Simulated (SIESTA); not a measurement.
The system is ErSe.

```
CELL_PARAMETERS angstrom
0.00000 2.83742 2.83742
2.83742 0.00000 2.83742
2.83742 2.83742 0.00000
ATOMIC_POSITIONS crystal
Er 0.00000 0.00000 0.00000
Se 0.50000 0.50000 0.50000
```

The cell comes from a database or a generator and needn't be the stable form of this composition.

- Program: SIESTA 5.4.2
- Task: single point
- Functional: PBE
- Potentials or basis: PseudoDojo 0.4 standard with PseudoDojo 3+ lanthanides (4f in the core) (PBE files)
- Basis: DZP (energy shift 0.002 Ry)
- Grid cutoff: 800 Ry
- Energy shift: 0.002 Ry
- k mesh: 8 × 8 × 8
- Occupations: fermi-dirac, width 0.05 eV
- Spin: collinear spin, ferromagnetic start
- Starting moments: [3.0, 0.0] μB

On this cell: pressure 2.1 GPa; largest force zero by symmetry; net moment 0.00 μB per cell; band gap on the k mesh none (metal or under the smearing width).

The same run follows on a disturbed copy (atoms moved at random, drawn with an rms of 0.05 Å):

```
CELL_PARAMETERS angstrom
0.00000 2.83742 2.83742
2.83742 0.00000 2.83742
2.83742 2.83742 0.00000
ATOMIC_POSITIONS crystal
Er 0.00322 0.00379 0.00452
Se 0.48476 0.51931 0.50029
```

Task: What changes?

Result: The energy (extrapolated to zero smearing) moves by +9.4 meV/atom; pressure 2.3 GPa; largest force 0.517 eV/Å; net moment 0.00 μB per cell; band gap on the k mesh none (metal or under the smearing width).

Forces in eV/Å, atoms in the order of the input:
```
Er   0.226 -0.461 -0.058
Se  -0.227  0.460  0.057
```

Stress tensor (GPa, compression positive):
```
 2.25  0.06  0.01
 0.06  2.68 -0.01
 0.01 -0.01  2.11
```

Caveats: the magnetic or orbital state may not be the lowest; semicore shells carry a single zeta, which can move pressures by several GPa and volumes by a few percent; spin-orbit coupling is left out, which moves the levels of the heavy elements; the 4f electrons are frozen in the core as for a trivalent ion, so they carry no moment and show no levels; the basis of atomic orbitals isn't converged, which shifts pressures, moduli and gaps.

Of two timed runs behind this (PBE single point; inputs of 2 atoms), the shorter took 2.9 min of wall time and the longer 3 min, on one thread of Arm Neoverse V1. Launch command of the longer: `siesta < ErSe.fdf > ErSe.out 2>&1`. The hosts were shared with other jobs, which can slow a run.
